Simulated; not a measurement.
## Ta2Si: a faulty run and its cure

Someone meant to compute Ta2Si with PBEsol, plane waves and PAW and wrote this input.

```yaml
crystal:
  lattice:
    - [-3.0877629443, 3.0877629443, 2.5236412193]
    - [3.0877629443, -3.0877629443, 2.5236412193]
    - [3.0877629443, 3.0877629443, -2.5236412193]
  atoms:
    - { symbol: Ta, position: [0.66359321, 0.83640679, 0.5] }
    - { symbol: Ta, position: [0.83640679, 0.33640679, 0.17281358] }
    - { symbol: Ta, position: [0.33640679, 0.16359321, 0.5] }
    - { symbol: Ta, position: [0.16359321, 0.66359321, 0.82718642] }
    - { symbol: Si, position: [0.25, 0.25, 0.0] }
    - { symbol: Si, position: [0.75, 0.75, 0.0] }
basis:
  ecutwfc: 130
kpoints:
  mp_grid: { grid: [10, 10, 10] }
hamiltonian:
  xc: pbesol
scf:
  occupations: { method: gaussian, width: 0.1 }
  max_iter: 80
output:
  forces: true
  stress: true
  eigenvalues: true
```

Command:

```bash
dft run input.yaml --threads 1 --pin off --max-ram 2560MiB --backend cpu --events-out ev --progress --plain --runs-dir out
```

From the log (HF is the Harris–Foulkes energy, dr2 the density residual in eV):

```text
Warning: basis.ecutwfc = 130 eV is below the records' recommended 420 eV, and the density's cutoff is lower with it unless basis.ecutrho_ratio is high enough to keep the records' density cutoff: compare with a run at a higher cutoff
Pseudopotential: Ta, paw, valence charge 13, recommended cutoff 420 eV (normal)
Pseudopotential: Si, paw, valence charge 4, recommended cutoff 420 eV (normal)
Crystal: 6 atoms, lattice volume = 96.244 Å³
Basis set: ecut = 130 eV, 333 PW (Γ), exchange–correlation on 40×40×40 points (8 copies of the dense FFT grid, shifted against one another)
Bands: 36, of which v1, the nominal top of the filled ones, is band 30 counted from 1 (29 counted from 0)
Symmetry: 16 space group operations
Space group: I4/mcm (ITA 140), of the structure as read, at distance tolerance 4.6e-5 Å
k-points: 102 of 1000
PAW frozen core: Ta, regenerated for the run's functional, and the local potential with it (the file was generated under x = pbe(κ = 0.804, μ = 0.2195), c = pbe(β = 0.0667))
PAW frozen core: Si, regenerated for the run's functional, and the local potential with it (the file was generated under x = pbe(κ = 0.804, μ = 0.2195), c = pbe(β = 0.0667))
Initial density: superposition of atomic densities, corrected by the library's trained network
SCF iter   1: HF=-40410.827900 eV  Δρ=1.46e-1  dr2=1.33e1
SCF iter   2: HF=-40405.518957 eV  Δρ=8.46e-2  dr2=4.34e0
SCF iter   3: HF=-40402.992623 eV  Δρ=6.41e-3  dr2=3.73e-2
SCF iter   4: HF=-40402.976799 eV  Δρ=4.36e-4  dr2=1.74e-4
SCF iter   5: HF=-40402.976759 eV  Δρ=8.74e-5  dr2=7.51e-6
SCF iter   6: HF=-40402.978327 eV  Δρ=2.15e-5  dr2=3.83e-7
SCF iter   7: F=-40402.978327 eV  HF=-40402.978327 eV  Δρ=2.35e-6  dr2=5.14e-9
SCF 1 converged in 7 iterations: F = -40402.978327 eV  dr2 = 5.14e-9
SCF converged after 7 iterations
Free energy (F): -40402.978327 eV
E sigma→0 (E₀):  -40402.967247 eV
Entropy (-TS):   -0.022159 eV (-3.693 meV/atom)
Fermi energy:    17.653157 eV
--- Forces (eV/Å), atoms counted from 1 ---
  atom   1  Ta     0.22878528    -0.22878528     0.00000000
  atom   2  Ta     0.22878528     0.22878528     0.00000000
  atom   3  Ta    -0.22878528     0.22878528     0.00000000
  atom   4  Ta    -0.22878528    -0.22878528     0.00000000
  atom   5  Si     0.00000000     0.00000000     0.00000000
  atom   6  Si     0.00000000    -0.00000000     0.00000000
--- Stress (GPa, compression-positive) ---
      -20.881550       0.000000       0.000000
        0.000000     -20.881550      -0.000000
        0.000000      -0.000000     -21.686610
  P = ⅓ Tr σ = -21.1499 GPa (-211.499 kbar)
```

**Question.** The run finished without an error. What is wrong all the same?

**Answer.** The fault is a cutoff far under the potentials' need. The plane waves can't represent the pseudo-wavefunctions. The cure is the recommended cutoff.

The change to the input (which also takes the iteration limit of the reference run):

```diff
 basis:
-  ecutwfc: 130
+  ecutwfc: 420
 scf:
-  max_iter: 80
```

Result of the mended run: a pressure of -3.11 GPa, a largest force of 0.060 eV/Å, no gap. The faulty run's energy lay 11.61 eV per atom higher.

Time of the mended run: 40 s on 1 thread of Intel(R) Xeon(R) Processor @ 2.50GHz (Skylake/Cascade Lake), with other jobs on the host, peak memory 0.54 GiB.